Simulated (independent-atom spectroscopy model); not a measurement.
# Na₃ClO: photoelectron survey

Material: Na₃ClO, density 2.201 g/cm³ (from a cell in the Crystallography Open Database). Simulated survey. Each area is atoms × Dirac-Hartree-Slater cross section × dipole angular factor (unpolarised light) × TPP-2M mean free path, with flat transmission and tabulated elemental binding energies, so there are no chemical shifts. The TPP-2M gap parameter is set to 0, which shortens the paths if the solid is an insulator. Listed are full shells bound by more than 14 eV, with kinetic energy above 150 eV and area above 1 % of the strongest (a doublet is listed only if both partners pass the cuts on binding and kinetic energy, and then whole if its stronger partner passes 1 %); Auger lines and the 2s levels of N, O and F are left out, and shallow levels are bands in real solids.

Conditions: photon energy 1253.6 eV, 54.7° between source and analyser.

```
binding energy (eV)  assignment  relative intensity
               18.0       Cl 3s                 2.6
               30.5       Na 2p                10.0
               63.5       Na 2s                18.3
              200.0    Cl 2p3/2                21.8
              202.0    Cl 2p1/2                11.2
              270.0       Cl 2s                20.0
              532.0        O 1s                29.9
             1070.8       Na 1s               100.0
```
